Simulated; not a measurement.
MgSe: the effect of functional

Slab: MgSe, a slab with vacuum.

```
Se Mg
1.0
     4.22147    0.00000    0.00000
    -2.11073    3.65590    0.00000
     0.00000    0.00000   26.05416
Se Mg
4 4
Direct
  0.33333 0.66667 0.28786
  0.66667 0.33333 0.41868
  0.33333 0.66667 0.54950
  0.66667 0.33333 0.68032
  0.66667 0.33333 0.31968
  0.33333 0.66667 0.45050
  0.66667 0.33333 0.58132
  0.33333 0.66667 0.71214
```

The cell isn't the ideal one: the (0 0 1) slab of MgSe, cut from the database cell, not relaxed.

Alike in all runs:

* Program: an electronic-structure code
* Task: band structure
* Potentials or basis: built-in PAW
* k mesh: 7 × 7 × 1
* Occupations: fermi-dirac, width 0.05 eV
* Spin: no spin polarisation

```csv
functional,cutoff,largest force (eV/Å),work function (eV)
LDA,420 eV (not typed: the program's choice for these potentials),0.72,3.00
PBE,420 eV (not typed: the program's choice for these potentials),0.77,2.87
PBEsol,420 eV (not typed: the program's choice for these potentials),?,?
RPBE,420 eV (not typed: the program's choice for these potentials),0.81,2.80
revPBE,420 eV (not typed: the program's choice for these potentials),0.80,2.80
BLYP,420 eV (not typed: the program's choice for these potentials),0.83,2.56
r2SCAN,500 eV (not typed: the program's choice for these potentials),0.77,2.98
```

**Question.** What does the run with functional PBEsol give?

**Answer.** Largest force 0.73 eV/Å; work function 2.91 eV.

Caveats: the PAW data sets come from PBE, with cores solved anew for the run's functional, which leaves a small shift of forces and pressure (some runs).

Wall-clock times with 8 atoms in the input: PBE band structure, 22 s; PBEsol band structure, 22 s; BLYP band structure, 22 s; RPBE band structure, 22 s; LDA band structure, 35 s; revPBE band structure, 39 s; r2SCAN band structure, 39 s. They ran on 4 threads of Arm Neoverse V1. The times give a sense of scale, and aren't a controlled comparison. The hosts were shared, and the program was a development build.
